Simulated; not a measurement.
LiPb, one cell by several methods

```xyz
2
Lattice="2.4935 1.4396 2.0833 -2.4935 1.4396 2.0833 0.0000 -2.8792 2.0833" Properties=species:S:1:pos:R:3 pbc="T T T"
Li    0.0000    0.0000    3.1249
Pb    0.0000    0.0000    0.0000
```

Atoms are numbered in the order listed.

Conventional cell: a = 4.987 Å, b = 4.987 Å, c = 6.250 Å, α = 90.00°, β = 90.00°, γ = 120.00°. Li (atom 1) is surrounded by 8 Pb at 3.06 to 3.12 Å. Pb (atom 2) has 8 Li at 3.06 to 3.12 Å as nearest neighbours.

The cell is COD entry 1523130, as deposited and not checked against the literature; nothing was relaxed. The listed cell was then made from it by scaling, straining or moving an atom.

No spin–orbit coupling, which matters for the heavy atoms here.

Levels of theory: DFT, PBEsol, PAW with the program's default frozen-core files, scalar-relativistic; DFT, PBEsol, all-electron PAW with datasets made for the crystal, scalar-relativistic; DFT, PBEsol, all-electron LAPW, scalar-relativistic.

For PAW: a Γ-centred 10×10×10 k mesh, Fermi–Dirac smearing of 0.03 eV, cutoff 420 eV, no spin polarisation; the PAW files were made with PBE, and the program remakes their frozen cores for this functional. The crystal-made all-electron datasets (AE datasets) take a cutoff of 260 eV at this cell. LAPW targets a basis error of 1 meV/atom. The runs share mesh, smearing and spin set-up. Plane-wave (PAW) pressures include the program's estimate of the Pulay term.

Stress and pressure are positive in compression.

No spin–orbit coupling: at heavy atoms the gradients can be off by tens of per cent for that reason.

In a metal, gradients converge slowly with the k mesh: the values move by tens of per cent from one mesh to another, at times in sign, so only the comparison on one mesh counts.

```json
{"quantity": "pressure (GPa)", "PAW": "-1.31", "AE datasets": "-1.31", "LAPW": "-1.31"}
{"quantity": "stress xx (GPa)", "PAW": "-1.11", "AE datasets": "-1.11", "LAPW": "-1.11"}
{"quantity": "stress zz (GPa)", "PAW": "-1.71", "AE datasets": "-1.72", "LAPW": "-1.71"}
{"quantity": "field gradient Vzz at Pb2 (10²¹ V/m²)", "PAW": "5.22", "AE datasets": "5.22", "LAPW": "–"}
```

PAW's pressure differs from the LAPW value by about 0.01 GPa or less.

Time and hardware: 3 timed runs behind this (inputs of 2 atoms) took 5.3 to 16 s of wall time each, on one thread of Arm Neoverse V2. Launch command: `dft run input.yaml --threads 1 --pin off --max-ram 3072MiB --backend cpu --events-out ev --progress --plain --runs-dir out`. The hosts were shared, and the program was a development build.
